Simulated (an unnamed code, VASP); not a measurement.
# Cu3N: VASP beside the unnamed code

```
Cu N
1.0
     3.80700    0.00000    0.00000
     0.00000    3.80700    0.00000
     0.00000    0.00000    3.80700
Cu N
3 1
Direct
  0.00000 0.00000 0.50000
  0.00000 0.50000 0.00000
  0.50000 0.00000 0.00000
  0.00000 0.00000 0.00000
```

Alike in both runs: functional PBEsol; k mesh 7 × 7 × 7; occupations fermi-dirac, width 0.05 eV; no spin polarisation.

```csv
,VASP,unnamed code
version,VASP 6.6.1,unnamed code
potentials or method,"VASP PAW PBE potentials, release 64 (Cu, N)",unnamed-code PAW
plane-wave cutoff (eV),520,420
valence electrons in the cell,38,62
task,single point,band structure
```

```csv
,VASP,unnamed code,unnamed code less VASP
gap on the k mesh at the Fermi level (eV),0.95,0.94,-0.012
least direct gap on the mesh (eV),1.34,1.32,-0.023
pressure (GPa),-3.6,-4.2,-0.55
```

The functional is the same, so the differences come from potentials, cutoffs and numerics. The two sets of potentials don't hold the same shells in valence.

Caveats: the PAW data sets were made with another functional, which shifts forces and pressure a little (VASP); an odd mesh through Γ misses points on the zone boundary, where band edges often lie (VASP); the PAW data sets come from PBE, with cores solved anew for the run's functional, which leaves a small shift of forces and pressure (unnamed code). A hybrid or GW would open this gap; PBEsol tends to underestimate it.

Cost of the runs:

|  | VASP | unnamed code |
| --- | --- | --- |
| wall time | not given | 7.7 s |
| run on | 1 core | 2 threads |
| processor | Intel Xeon Platinum 8488C (Sapphire Rapids) | Intel Xeon at 2.5 GHz (Skylake/Cascade Lake) |
| launch command | `mpirun -np 1 vasp_std > vasp.out` | `dft run input.yaml --threads 2 --pin off --max-ram 5632MiB --backend cpu --events-out ev --progress --plain --runs-dir out` |

Each run was timed once on a host shared with other jobs, which can slow it. A run may also have computed things that aren't shown. The unnamed code was a development build.
